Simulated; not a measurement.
# TlSbTe2: stress in a strained cell

Aim: deform TlSbTe2 (zz strain of -1 %) and compute stress, forces and field gradients with LAPW, PAW and all-electron datasets made for the crystal.

Computed with an electronic-structure code (DFT PBEsol, scalar-relativistic, unless a step's input says otherwise).

### Step 1. Starting point

Symmetry: R-3m, No. 166, trigonal system. The conventional cell has a = 4.425 Å, b = 4.425 Å, c = 23.303 Å, α = 90.00°, β = 90.00°, γ = 120.00°. Tl (site symmetry -3m) has 6 Te at 3.31 Å in its first shell of neighbours. Sb (site symmetry -3m) has 6 Te at 3.11 Å in its first shell of neighbours. Around Te (site symmetry 3m) lie 3 Sb at 3.11 Å and 3 Tl at 3.31 Å.

As a file:

```xyz
4
Lattice="2.2125 1.2774 7.7677 -2.2125 1.2774 7.7677 0.0000 -2.5548 7.7677" Properties=species:S:1:pos:R:3 pbc="T T T"
Tl    0.0000    0.0000    0.0000
Sb    0.0000    0.0000   11.6515
Te    0.0000    0.0000    5.6626
Te    0.0000    0.0000   17.6404
```

Atoms are numbered in the order of the input: Tl1, Sb2, Te3, Te4.

### Step 2. The deformed structure

Space group R-3m before, R-3m after.

### Step 3. All-electron LAPW

Input file input.yaml:

```yaml
crystal:
  lattice:
    - [2.2124994778, 1.2773871691, 7.6899933]
    - [-2.2124994778, 1.2773871691, 7.6899933]
    - [0.0, -2.5547743382, 7.6899933]
  atoms:
    - { symbol: Tl, position: [0.0, 0.0, 0.0] }
    - { symbol: Sb, position: [0.5, 0.5, 0.5] }
    - { symbol: Te, position: [0.243, 0.243, 0.243] }
    - { symbol: Te, position: [0.757, 0.757, 0.757] }
kpoints:
  mp_grid: { grid: [9, 9, 9] }
  band_path:
    path:
      - [0.0, 0.0, 0.0]
      - [0.5, 0.5, 0.5]
      - [0.8149382433, 0.1850617567, 0.5]
      - [0.5, -0.1850617567, 0.1850617567]
      - [0.5, 0.0, 0.0]
      - [0.0, 0.0, 0.0]
      - [0.3425308783, -0.3425308783, 0.0]
      - [0.6574691217, 0.0, 0.3425308783]
      - [0.5, 0.0, 0.5]
    npoints: 5
scf:
  occupations: { method: fermi_dirac, width: 0.05 }
hamiltonian:
  xc: pbesol
  pseudopotentials: { kind: all_electron, lapw: { basis_error: 0.001 } }
output:
  forces: true
  stress: true
  eigenvalues: true
```

Started as:

```sh
dft run input.yaml --threads 1 --pin off --max-ram 4096MiB --backend cpu --events-out ev --progress --plain --runs-dir out
```

The program printed:

```text
LAPW: plane waves up to 7.077 Å⁻¹, error target 1.0e-3 eV per atom; small_component_spin mean_spin; Sb in spheres of 1.560 Å, 23 of its electrons in bands, Dirac shells []; Te in spheres of 1.543 Å, 24 of its electrons in bands, Dirac shells []; Tl in spheres of 1.614 Å, 35 of its electrons in bands, Dirac shells []
Engine: dft
Pseudopotentials: kind: all_electron
Pseudopotential: Tl, LAPW, valence charge 35, Koelling and Harmon's equation, gaussian nucleus
Pseudopotential: Sb, LAPW, valence charge 23, Koelling and Harmon's equation, gaussian nucleus
Pseudopotential: Te, LAPW, valence charge 24, Koelling and Harmon's equation, gaussian nucleus
Functional definition: PBEsol
  exchange = pbesol_x
  correlation = pbesol_c
Crystal: 4 atoms, lattice volume = 130.402 Å³
Basis set: ecut = 190.816624471015 eV, 773 PW (Γ), FFT grids on a1−a3, a2−a3, a3, exchange–correlation at level 2
Bands: 64, of which v1, the nominal top of the filled ones, is band 53 counted from 1 (52 counted from 0)
Symmetry: 12 space group operations
Space group: R-3m (ITA 166), of the structure as read, at distance tolerance 5.1e-5 Å
k-points: 85 of 729
Non-local potential: Tl, projectors of the file, none
Non-local potential: Sb, projectors of the file, none
Non-local potential: Te, projectors of the file, none
Initial density: superposition of atomic densities (chi_scale 0.1, normalization cell, long waves kept (reshape's long-wave potential 0.49 eV rms))
Initial wavefunctions: plane waves of lowest kinetic energy (no species holds an atomic orbital)
Functional: x = pbesol(κ = 0.804, μ = 0.12345679012345678), c = pbesol(β = 0.046)
iter 1 solved again at ethr=5.09e-4 eV; its pass at ethr=1.00e-1 eV (dr2=5.39e-1 eV) is discarded
SCF iter   1: F=—  HF=-1096532.427938 eV  |F-HF|=—  |Δ(HF+E_count)|=         —  Δρ=1.30e-2  dr2=5.39e-1  ethr=5.09e-4  ⟨swp⟩=2.6  Hψ=33907  notcnv=0
preconditioner: auto → Kerker (q_TF=auto, 2.636 Å⁻¹)  [metal: Δε(μ)=0.027 eV  Ē_g=11.845 eV  σ=0.050 eV  W_gap=0.13  n_scr=36 (ndim 8)  ℏωp=17.8 eV  f_vac=0.087  D(μ)=0.03/eV (n_scr^D=0)]
SCF iter   2: F=—  HF=-1096532.301009 eV  |F-HF|=—  |Δ(HF+E_count)|=   1.27e-1  Δρ=7.71e-3  dr2=1.72e-1  ethr=5.09e-4  ⟨swp⟩=2.0  Hψ=16914  notcnv=0
SCF iter   3: F=—  HF=-1096532.277775 eV  |F-HF|=—  |Δ(HF+E_count)|=   2.32e-2  Δρ=3.99e-3  dr2=4.85e-2  ethr=1.62e-4  ⟨swp⟩=2.0  Hψ=15988  notcnv=0
iter 4 solved again at ethr=2.49e-6 eV; its pass at ethr=4.58e-5 eV (dr2=2.64e-3 eV) is discarded
SCF iter   4: F=—  HF=-1096532.278054 eV  |F-HF|=—  |Δ(HF+E_count)|=   2.79e-4  Δρ=9.91e-4  dr2=2.64e-3  ethr=2.49e-6  ⟨swp⟩=2.0  Hψ=27080  notcnv=0
SCF iter   5: F=—  HF=-1096532.274362 eV  |F-HF|=—  |Δ(HF+E_count)|=   3.69e-3  Δρ=5.15e-4  dr2=7.02e-4  ethr=2.49e-6  ⟨swp⟩=2.0  Hψ=15997  notcnv=0
SCF iter   6: F=—  HF=-1096532.274284 eV  |F-HF|=—  |Δ(HF+E_count)|=   7.85e-5  Δρ=3.09e-4  dr2=2.12e-4  ethr=6.62e-7  ⟨swp⟩=2.0  Hψ=15997  notcnv=0
SCF iter   7: F=—  HF=-1096532.274326 eV  |F-HF|=—  |Δ(HF+E_count)|=   4.19e-5  Δρ=1.15e-4  dr2=6.48e-5  ethr=2.00e-7  ⟨swp⟩=2.5  Hψ=16047  notcnv=0
SCF iter   8: F=—  HF=-1096532.274324 eV  |F-HF|=—  |Δ(HF+E_count)|=   1.76e-6  Δρ=4.95e-5  dr2=2.36e-5  ethr=6.11e-8  ⟨swp⟩=2.1  Hψ=16002  notcnv=0
SCF iter   9: F=—  HF=-1096532.274322 eV  |F-HF|=—  |Δ(HF+E_count)|=   1.96e-6  Δρ=2.79e-5  dr2=5.56e-6  ethr=2.22e-8  ⟨swp⟩=2.2  Hψ=16012  notcnv=0
SCF iter  10: F=—  HF=-1096532.274321 eV  |F-HF|=—  |Δ(HF+E_count)|=   6.11e-7  Δρ=1.53e-5  dr2=1.38e-6  ethr=5.24e-9  ⟨swp⟩=2.0  Hψ=15997  notcnv=0
SCF iter  11: F=—  HF=-1096532.274321 eV  |F-HF|=—  |Δ(HF+E_count)|=   8.15e-8  Δρ=6.22e-6  dr2=1.02e-7  ethr=1.30e-9  ⟨swp⟩=2.0  Hψ=15997  notcnv=0
SCF iter  12: F=-1096532.274321 eV  HF=-1096532.274321 eV  |F-HF|=7.68e-9  |Δ(HF+E_count)|=   2.75e-8  Δρ=3.10e-6  dr2=2.87e-8  ethr=9.58e-11  ⟨swp⟩=3.0  Hψ=16221  notcnv=0
SCF 1 converged in 12 iterations: F = -1096532.274321 eV  dr2 = 2.87e-8
NSCF: frozen V_eff on 41 k-points
SCF converged after 12 iterations
Free energy (F): -1096532.274321 eV
Harris-Foulkes:  -1096532.274321 eV  (|F-HF|=7.68e-9)
Internal energy: -1096532.273957 eV  (E = F + TS)
E sigma→0 (E₀):  -1096532.274139 eV
Entropy (-TS):   -0.000364 eV (-0.091 meV/atom)
Fermi energy:    11.771909 eV
--- Per-component energies (eV) ---
  E_band       = -5052.152406
  E_kinetic    = 1208402.736913
  E_xc         = -24196.092368
  E_electrostatic = -2280738.918502  (all electrons and nuclei)
  E_smearing   = -0.000364  (= −TS)
  E_closure    = 0.000000  (closes the sum)
  E_atoms      = -1096517.292731  (free atoms, spherical and without spin; not in F)
  Σ components = -1096532.274321   (vs F -1096532.274321, Δ=0.00e0)
  Basis errors (estimates in eV, not in F): energy 3.6e-4 per atom: plane waves 3.3e-4 (1.8e-4 summed), levels above the bands 4.9e-66, relativity 4.7e-9, radial functions 2.6e-5, core shells 3.9e-8; eigenvalues (radial functions only) 3.7e-6; not estimated: angular momenta, meshes, grids; target (lapw.basis_error) 1.0e-3; muffin-tin radii Sb 1.560 Å, Te 1.543 Å, Tl 1.614 Å
--- Forces (eV/Å), atoms counted from 1 ---
  atom   1  Tl    -0.00000000     0.00000000     0.00000000
  atom   2  Sb     0.00000000     0.00000000    -0.00000000
  atom   3  Te     0.00000000     0.00000000    -0.25478608
  atom   4  Te     0.00000000    -0.00000000     0.25478608
  max |Σ_I F_I| component: 1.31e-31 eV/Å
--- Stress (GPa, compression-positive) ---
       -0.569160       0.000000       0.000000
        0.000000      -0.569160      -0.000000
        0.000000      -0.000000      -0.910268
  P = ⅓ Tr σ = -0.6829 GPa (-6.829 kbar)
--- Band table (eV; the first three rows and the last of 85) ---
  k-point 0: bands = ["-147.5123", "-147.5123", "-132.9439", "-114.7544", "-98.0782", "-98.0778", "-98.0742", "-98.0742", "-98.0731", "-98.0731", "-98.0730", "-97.6154", "-97.6154", "-97.6146", "-97.6146", "-97.6146", "-97.6146", "-85.9703", "-85.9703", "-85.9677", "-59.9435", "-59.9435", "-59.9323", "-25.0560", "-25.0560", "-25.0556", "-25.0556", "-25.0528", "-25.0525", "-25.0516", "-25.0516", "-25.0511", "-25.0511", "-17.8670", "-17.8670", "-17.8635", "-17.8622", "-17.8622", "-1.1172", "0.4137", "0.4743", "0.4743", "0.5171", "0.5356", "0.5356", "3.0251", "6.6342", "9.4881", "9.5626", "9.5626", "10.3797", "10.3797", "11.7338", "11.8050", "12.3560", "12.3560", "15.8246", "16.1231", "16.1231", "16.7569", "17.0377", "17.0377", "18.5896", "19.2390"]
  k-point 1: bands = ["-147.5123", "-147.5123", "-132.9439", "-114.7544", "-98.0782", "-98.0778", "-98.0742", "-98.0742", "-98.0731", "-98.0731", "-98.0730", "-97.6154", "-97.6154", "-97.6146", "-97.6146", "-97.6146", "-97.6146", "-85.9703", "-85.9703", "-85.9677", "-59.9435", "-59.9435", "-59.9323", "-25.0560", "-25.0560", "-25.0557", "-25.0556", "-25.0527", "-25.0524", "-25.0516", "-25.0515", "-25.0511", "-25.0510", "-17.8671", "-17.8666", "-17.8633", "-17.8625", "-17.8623", "-1.0157", "0.2808", "0.4796", "0.5167", "0.5235", "0.5367", "0.6719", "3.0630", "6.3059", "9.1416", "9.3292", "9.4414", "10.1799", "10.3103", "11.0531", "12.4582", "12.6348", "13.3259", "15.1818", "15.7135", "15.9246", "16.5179", "17.1960", "17.4581", "18.9404", "19.4750"]
  k-point 2: bands = ["-147.5123", "-147.5123", "-132.9439", "-114.7544", "-98.0782", "-98.0778", "-98.0742", "-98.0742", "-98.0731", "-98.0731", "-98.0730", "-97.6154", "-97.6154", "-97.6146", "-97.6146", "-97.6146", "-97.6146", "-85.9703", "-85.9703", "-85.9677", "-59.9435", "-59.9435", "-59.9323", "-25.0560", "-25.0559", "-25.0558", "-25.0555", "-25.0526", "-25.0523", "-25.0515", "-25.0512", "-25.0511", "-25.0508", "-17.8674", "-17.8657", "-17.8631", "-17.8628", "-17.8624", "-0.7264", "0.1889", "0.4890", "0.5102", "0.5393", "0.5437", "0.8920", "3.0753", "5.7959", "7.8473", "8.8994", "9.2742", "10.0932", "10.2478", "10.9537", "12.7317", "13.2085", "13.3159", "15.4108", "15.6831", "15.9218", "16.0935", "17.6608", "18.3067", "18.3232", "19.3873"]
  k-point 84: bands = ["-147.5123", "-147.5123", "-132.9439", "-114.7544", "-98.0782", "-98.0778", "-98.0742", "-98.0742", "-98.0731", "-98.0731", "-98.0730", "-97.6154", "-97.6154", "-97.6146", "-97.6146", "-97.6146", "-97.6146", "-85.9703", "-85.9703", "-85.9677", "-59.9435", "-59.9435", "-59.9323", "-25.0560", "-25.0559", "-25.0557", "-25.0556", "-25.0527", "-25.0525", "-25.0515", "-25.0515", "-25.0512", "-25.0511", "-17.8671", "-17.8666", "-17.8633", "-17.8625", "-17.8623", "-0.8898", "0.1071", "0.4741", "0.4797", "0.5270", "0.5352", "0.5367", "3.7472", "5.6570", "8.7521", "9.2524", "9.4851", "10.4397", "10.9462", "11.3658", "12.4377", "12.6232", "12.6612", "15.1848", "15.5643", "15.5705", "16.5485", "17.3139", "17.5781", "18.3859", "19.4614"]
```

Run time: 2.7 min. Hardware: 1 thread of Arm Neoverse V1, shared host; peak memory 0.99 GiB.

In short: pressure -0.68 GPa; gap 0.07 eV, direct at Γ; largest force 0.255 eV/Å.

### Step 4. PAW on the default files

Input file input.yaml:

```yaml
crystal:
  lattice:
    - [2.2124994778, 1.2773871691, 7.6899933]
    - [-2.2124994778, 1.2773871691, 7.6899933]
    - [0.0, -2.5547743382, 7.6899933]
  atoms:
    - { symbol: Tl, position: [0.0, 0.0, 0.0] }
    - { symbol: Sb, position: [0.5, 0.5, 0.5] }
    - { symbol: Te, position: [0.243, 0.243, 0.243] }
    - { symbol: Te, position: [0.757, 0.757, 0.757] }
kpoints:
  mp_grid: { grid: [9, 9, 9] }
scf:
  occupations: { method: fermi_dirac, width: 0.05 }
hamiltonian:
  xc: pbesol
  pseudopotentials: { kind: paw }
output:
  forces: true
  stress: true
  eigenvalues: true
  efg: { contact_densities: true }
```

Started as:

```sh
dft run input.yaml --threads 1 --pin off --max-ram 4096MiB --backend cpu --events-out ev --progress --plain --runs-dir out
```

The program printed:

```text
basis.fft_grid_basis auto: the FFT boxes are laid along the combinations [[1, 0, -1], [0, 1, -1], [0, 0, 1]] of the cell's own vectors, 4.425, 4.425 and 8.103 Å long. The dense box has 30×30×60 points. Along the cell's own vectors, as sized, it would have 60×60×60, 4.00 times as many. Of the 12 symmetry operations that the crystal satisfies within crystal.symmetry.tolerance (time reversal apart; of a slab, those that keep its plane) the dense box along the cell's own vectors carries 12, and the one as laid loses 8 of those. basis.fft_grid_basis: typed keeps the cell's own vectors: state it where this run's energies or levels are differenced outside the engine with another run's, or held beside a run that keeps those vectors.
Sb, Te, Tl: output.efg is read without spin–orbit coupling, which moves field gradients at and beside such atoms by some per cent and up to a factor of two; PAW files take it under magnetization.noncollinear and magnetization.spin_orbit
[... 1 set-up line as earlier in the session ...]
Pseudopotentials: kind: paw
Pseudopotential: Tl, paw, valence charge 13, recommended cutoff 420 eV (normal)
Pseudopotential: Sb, paw, valence charge 15, recommended cutoff 420 eV (normal)
Pseudopotential: Te, paw, valence charge 16, recommended cutoff 420 eV (normal)
[... 3 set-up lines as earlier in the session ...]
Crystal: 4 atoms, lattice volume = 130.402 Å³
Basis set: ecut = 420 eV, 2551 PW (Γ), FFT grids on a1−a3, a2−a3, a3, exchange–correlation on 60×60×120 points (8 copies of the dense FFT grid, shifted against one another)
Bands: 36, of which v1, the nominal top of the filled ones, is band 30 counted from 1 (29 counted from 0)
[... 2 set-up lines as earlier in the session ...]
k-points: 85 of 729
Non-local potential: Tl, projectors of the file, l = 0: 2, l = 1: 2, l = 2: 2, l = 3: 1
Non-local potential: Sb, projectors of the file, l = 0: 2, l = 1: 2, l = 2: 2, l = 3: 2
Non-local potential: Te, projectors of the file, l = 0: 2, l = 1: 2, l = 2: 2, l = 3: 2
PAW form: soft (Blöchl's): semilocal exchange-correlation on the pseudo side does not see the compensation charge
PAW frozen core: Tl, regenerated for the run's functional, and the local potential with it (the file was generated under x = pbe(κ = 0.804, μ = 0.2195149727645171), c = pbe(β = 0.06672455060314922))
PAW frozen core: Sb, regenerated for the run's functional, and the local potential with it (the file was generated under x = pbe(κ = 0.804, μ = 0.2195149727645171), c = pbe(β = 0.06672455060314922))
PAW frozen core: Te, regenerated for the run's functional, and the local potential with it (the file was generated under x = pbe(κ = 0.804, μ = 0.2195149727645171), c = pbe(β = 0.06672455060314922))
PAW one-centre angular grid: Tl, 590 points (default); XC on 64 Gauss nodes
PAW one-centre angular grid: Sb, 590 points (default); XC on 64 Gauss nodes
PAW one-centre angular grid: Te, 590 points (default); XC on 64 Gauss nodes
Initial density: superposition of atomic densities (neutral atoms: chi_scale 0, normalization atom), corrected by the library's trained network
Initial wavefunctions: pseudopotential atomic-orbital guess
[... 1 set-up line as earlier in the session ...]
SCF iter   1: F=—  HF=-31507.582022 eV  |F-HF|=—  |Δ(HF+E_count)|=         —  Δρ=2.40e-3  dr2=8.81e-3  ethr=1.77e-3  ⟨swp⟩=8.2  Hψ=13494  notcnv=0
preconditioner: auto → Kerker (q_TF=auto, 2.397 Å⁻¹)  [metal: Δε(μ)=0.083 eV  Ē_g=10.019 eV  σ=0.050 eV  W_gap=0.39  n_scr=28 (ndim 8)  ℏωp=17.8 eV  f_vac=0.019  D(μ)=0.04/eV (n_scr^D=0)]
SCF iter   2: F=—  HF=-31507.575998 eV  |F-HF|=—  |Δ(HF+E_count)|=   6.02e-3  Δρ=1.31e-3  dr2=2.71e-3  ethr=1.47e-5  ⟨swp⟩=2.0  Hψ=5104  notcnv=0  defer=4
SCF iter   3: F=—  HF=-31507.575414 eV  |F-HF|=—  |Δ(HF+E_count)|=   5.84e-4  Δρ=2.85e-4  dr2=1.32e-4  ethr=4.52e-6  ⟨swp⟩=2.3  Hψ=4926  notcnv=0  defer=4
SCF iter   4: F=—  HF=-31507.575392 eV  |F-HF|=—  |Δ(HF+E_count)|=   2.15e-5  Δρ=1.40e-4  dr2=4.84e-5  ethr=2.19e-7  ⟨swp⟩=2.0  Hψ=5280  notcnv=0  defer=4
SCF iter   5: F=—  HF=-31507.575393 eV  |F-HF|=—  |Δ(HF+E_count)|=   1.20e-6  Δρ=6.63e-5  dr2=1.10e-5  ethr=8.07e-8  ⟨swp⟩=1.8  Hψ=3122  notcnv=0  defer=4
SCF iter   6: F=—  HF=-31507.575395 eV  |F-HF|=—  |Δ(HF+E_count)|=   1.52e-6  Δρ=2.07e-5  dr2=9.43e-7  ethr=1.83e-8  ⟨swp⟩=2.0  Hψ=3688  notcnv=0  defer=4
SCF iter   7: F=-31507.575395 eV  HF=-31507.575395 eV  |F-HF|=2.35e-8  |Δ(HF+E_count)|=   3.50e-8  Δρ=3.06e-6  dr2=5.00e-8  ethr=1.67e-10  ⟨swp⟩=5.7  Hψ=15270  notcnv=0
SCF 1 converged in 7 iterations: F = -31507.575395 eV  dr2 = 5.00e-8
SCF converged after 7 iterations
Free energy (F): -31507.575395 eV
Harris-Foulkes:  -31507.575395 eV  (|F-HF|=2.35e-8)
Internal energy: -31507.575031 eV  (E = F + TS)
E sigma→0 (E₀):  -31507.575213 eV
Entropy (-TS):   -0.000364 eV (-0.091 meV/atom)
Fermi energy:    8.970636 eV
--- Per-component energies (eV) ---
  E_band       = -714.970695
  E_kinetic    = 900.586693
  E_local      = -5184.261150  (includes V_loc(G=0)·N_el)
  E_nonlocal   = 66.793269
  E_hartree    = 2736.380011
  E_xc         = -613.196688
  E_vxc        = -447.143633  (∫ρ·V_xc dr)
  E_paw        = -23683.936167  (= ΣΔE_a)
  E_vpaw       = -1523.707948  (= ΣTr[D̂ρ^β])
  E_aug_tail   = -0.000353  (compensation charges beyond the density's cutoff)
  E_ewald      = -5731.060399
  E_core_change = 1.119752  (= ΣΔE_core)
  E_smearing   = -0.000364  (= −TS)
  E_closure    = -0.000000  (closes the sum)
  Σ components = -31507.575395   (vs F -31507.575395, Δ=0.00e0)
--- Forces (eV/Å), atoms counted from 1 ---
  atom   1  Tl     0.00000000     0.00000000    -0.00000000
  atom   2  Sb    -0.00000000     0.00000000     0.00000000
  atom   3  Te     0.00000000    -0.00000000    -0.25628326
  atom   4  Te     0.00000000     0.00000000     0.25628326
  max |Σ_I F_I| component: 2.63e-31 eV/Å
--- Stress (GPa, compression-positive) ---
       -0.582642       0.000000       0.000000
        0.000000      -0.582642      -0.000000
        0.000000      -0.000000      -0.923611
  P = ⅓ Tr σ = -0.6963 GPa (-6.963 kbar)
--- PAW observables at the nuclei: V_zz in 10²¹ V/m², potentials from the cell's mean, atoms counted from 1 ---
  atom   1  Tl V_zz =    -4.497061   η = 0.0000   by run symmetry: allowed
            electrostatic potential = -17132.146734 V   contact ρ = 15264722.215250 e/Å³
  atom   2  Sb V_zz =    -1.017886   η = 0.0000   by run symmetry: allowed
            electrostatic potential = -8408.287363 V   contact ρ = 1348254.290145 e/Å³
  atom   3  Te V_zz =    +0.393057   η = 0.0000   by run symmetry: allowed
            electrostatic potential = -8648.426641 V   contact ρ = 1466669.294190 e/Å³
  atom   4  Te V_zz =    +0.393057   η = 0.0000   by run symmetry: allowed
            electrostatic potential = -8648.426641 V   contact ρ = 1466669.294190 e/Å³
--- Band table (eV; the first three rows and the last of 85) ---
  k-point 0: bands = ["-27.8620", "-27.8620", "-27.8615", "-27.8615", "-27.8590", "-27.8586", "-27.8576", "-27.8576", "-27.8571", "-27.8571", "-20.6684", "-20.6684", "-20.6647", "-20.6633", "-20.6633", "-3.9184", "-2.3872", "-2.3256", "-2.3256", "-2.2818", "-2.2639", "-2.2639", "0.2237", "3.8319", "6.6879", "6.7625", "6.7625", "7.5791", "7.5791", "8.9336", "9.0023", "9.5559", "9.5559", "13.0244", "13.3227", "13.3227"]
  k-point 1: bands = ["-27.8620", "-27.8620", "-27.8616", "-27.8615", "-27.8589", "-27.8586", "-27.8576", "-27.8575", "-27.8572", "-27.8571", "-20.6685", "-20.6680", "-20.6645", "-20.6636", "-20.6634", "-3.8168", "-2.5193", "-2.3202", "-2.2831", "-2.2756", "-2.2628", "-2.1281", "0.2615", "3.5039", "6.3413", "6.5291", "6.6412", "7.3793", "7.5097", "8.2514", "9.6576", "9.8346", "10.5251", "12.3813", "12.9131", "13.1242"]
  k-point 2: bands = ["-27.8619", "-27.8619", "-27.8618", "-27.8615", "-27.8587", "-27.8585", "-27.8575", "-27.8572", "-27.8572", "-27.8569", "-20.6687", "-20.6671", "-20.6642", "-20.6640", "-20.6635", "-3.5275", "-2.6112", "-2.3105", "-2.2896", "-2.2598", "-2.2561", "-1.9083", "0.2738", "2.9945", "5.0470", "6.0994", "6.4739", "7.2927", "7.4468", "8.1521", "9.9315", "10.4082", "10.5150", "12.6099", "12.8826", "13.1210"]
  k-point 84: bands = ["-27.8619", "-27.8619", "-27.8616", "-27.8616", "-27.8588", "-27.8587", "-27.8576", "-27.8575", "-27.8572", "-27.8571", "-20.6685", "-20.6680", "-20.6645", "-20.6636", "-20.6634", "-3.6909", "-2.6936", "-2.3258", "-2.3201", "-2.2719", "-2.2643", "-2.2628", "0.9454", "2.8557", "5.9518", "6.4523", "6.6846", "7.6392", "8.1440", "8.5649", "9.6375", "9.8227", "9.8610", "12.3840", "12.7637", "12.7701"]
```

It took 28 s on 1 thread of Arm Neoverse V1, shared host; peak memory 0.61 GiB.

Read from it: pressure -0.70 GPa; largest force 0.256 eV/Å; Vzz Tl1 -4.50 (η = 0.00), Sb2 -1.02 (η = 0.00), Te3 0.39 (η = 0.00) (10²¹ V/m²).

[end of part 1 of 2]
